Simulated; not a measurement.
# Calculated 17O NMR of the central transition for LiInSi2O6

Cell: a computed structure from the Materials Project (it need not be an observed phase), taken as it stands.

```cif
data_LiInSi2O6
_symmetry_space_group_name_H-M 'C2/c'
_symmetry_Int_Tables_number 15
_cell_length_a 9.9677
_cell_length_b 9.2192
_cell_length_c 5.4519
_cell_angle_alpha 90.000
_cell_angle_beta 110.862
_cell_angle_gamma 90.000
loop_
_atom_site_label
_atom_site_type_symbol
_atom_site_symmetry_multiplicity
_atom_site_Wyckoff_symbol
_atom_site_fract_x
_atom_site_fract_y
_atom_site_fract_z
Li Li 4 e 0.5000 0.2574 0.7500
In In 4 e 0.5000 0.6098 0.7500
Si Si 8 f 0.3010 0.9155 0.7807
O9 O 8 f 0.6483 0.9828 0.9530
O13 O 8 f 0.1223 0.0834 0.1640
O14 O 8 f 0.6264 0.2416 0.1312
```

One atom of each set is listed; the run and its k-mesh use a cell of 20 atoms with edges of 6.79, 6.79, 5.45 Å.

Method: Kohn–Sham DFT, r2SCAN, plane waves and PAW, scalar-relativistic, 500 eV cutoff, Γ-centred 4×4×5 k-points, Fermi–Dirac smearing 0.02 eV.

17O has I = 5/2 and Q = -25.58 mb (Pyykkö 2018); at 28.2 T its Larmor frequency is ν₀ = 162.8 MHz. Only the quadrupole interaction is simulated: positions count from each site's isotropic chemical shift, and J coupling is left out, as are shift anisotropy and dipolar coupling, which fast spinning averages.

**Question.** What does the 17O spectrum (fast magic-angle spinning) show for each site?

**Answer.** 

| site | first shell | C_Q (MHz) | η | P_Q (MHz) | δ_QIS (ppm) | breadth (kHz) |
| --- | --- | --- | --- | --- | --- | --- |
| O9 | 2 Si at 1.65 Å, angle 144°; also 1 Li at 2.94 Å | -5.93 | 0.09 | 5.93 | -7.97 | 2.86 |
| O13 | 1 Si at 1.67 Å, 1 Li at 2.07 Å, 2 In at 2.16–2.30 Å | 3.51 | 0.81 | 3.88 | -3.41 | 1.26 |
| O14 | 1 Si at 1.61 Å, 1 Li at 2.02 Å, 1 In at 2.11 Å | -4.59 | 0.29 | 4.65 | -4.90 | 1.83 |

δ_QIS = −(ν_Q²/30ν₀²)[I(I+1) − 3/4](1 + η²/3) × 10⁶ ppm with ν_Q = 3|C_Q|/[2I(2I−1)]; it falls as 1/B₀² in ppm, and the breadth as 1/B₀ in kHz.

At O9 V_zz runs parallel to the line that joins its two neighbours (within 4°).

At this cell the r2SCAN pressure is -6 GPa, so with r2SCAN the cell would shrink if it were relaxed. The entry's cell may itself be off. The largest force is 0.3 eV/Å, so the atoms aren't at the calculated equilibrium and relaxing them would move these values. Without spin–orbit coupling (the program notes it for In) the gradients can shift by some per cent, and by up to a factor of two, as the program warns.

Run time: the run behind this (20 atoms in its input) took 1.8 min (wall time) on one thread of Arm Neoverse V1. Launch command: `dft run input.yaml --threads 1 --pin off --max-ram 2560MiB --backend cpu --events-out ev --progress --plain --runs-dir out`. The host was shared, so the time is rough. The program was a development build.
